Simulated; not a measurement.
CaF2: predicting SCF behaviour

System: CaF2, an experimental structure (space group Fm-3m); the cell holds 3 atoms. Source: COD entry 5000222, which need not be the ambient phase.

```
Ca F
1.0
     0.00000    2.73125    2.73125
     2.73125    0.00000    2.73125
     2.73125    2.73125    0.00000
Ca F
1 2
Cartesian
  0.0000 0.0000 0.0000
  1.3656 1.3656 1.3656
  4.0969 4.0969 4.0969
```

Atoms are numbered from 1 in the order listed.

Computed with DFT, PBE, PAW, plane waves, scalar-relativistic.

* Plane-wave cutoff: 420 eV
* k-point mesh: 6×6×6 (Γ-centred)
* Occupations: Gaussian smearing, 0.1 eV
* Spin: off

The starting density is a sum of atomic densities corrected by a trained network, so it is already close to self-consistency.

Gaps of semilocal functionals run low against measured ones.

Default run: converged in 6 iterations, with a gap of 7.30 eV on the k-mesh. The search for lower states is off, and runs that name a mixer don't switch to direct minimisation.

(1) Outcome with Fermi–Dirac width 0.01 eV, no switch to direct minimisation (limit 100 iterations)?

(2) Change to density-residual threshold 1e-11 eV. Does it converge, and to what?

(3) What happens with Broyden, β 0.1, history 4, no preconditioner (limit 100 iterations)?

(4) What happens with density-residual threshold 1e-4 eV?

(5) Rank these settings by the iterations they needed, fewest first.
A. Broyden, β 0.1, history 4, no preconditioner
B. linear mixing, β 0.5, no preconditioner
C. 1 band beyond the filled ones

## Answers

(1) Converged in 6 iterations: free energy unchanged, zero-width estimate unchanged.

(2) Converged in 10 iterations: the same free energy.

(3) Converged in 6 iterations: the same free energy.

(4) Converged in 6 iterations: the same free energy, the program's other tests kept it going past the loose threshold.

(5) A (6), C (7), B (9).

Time and hardware: 7 timed runs behind this (inputs of 3 atoms) took 0.42 to 0.51 s of wall time each (median 0.43 s), on 2 threads of Intel Xeon at 2.6 GHz (Ice Lake). Launch command: `dft run input.yaml --threads 2 --pin off --max-ram 5120MiB --backend cpu --events-out ev --progress --plain --runs-dir out`. The hosts were shared with other jobs. The program was a development build.
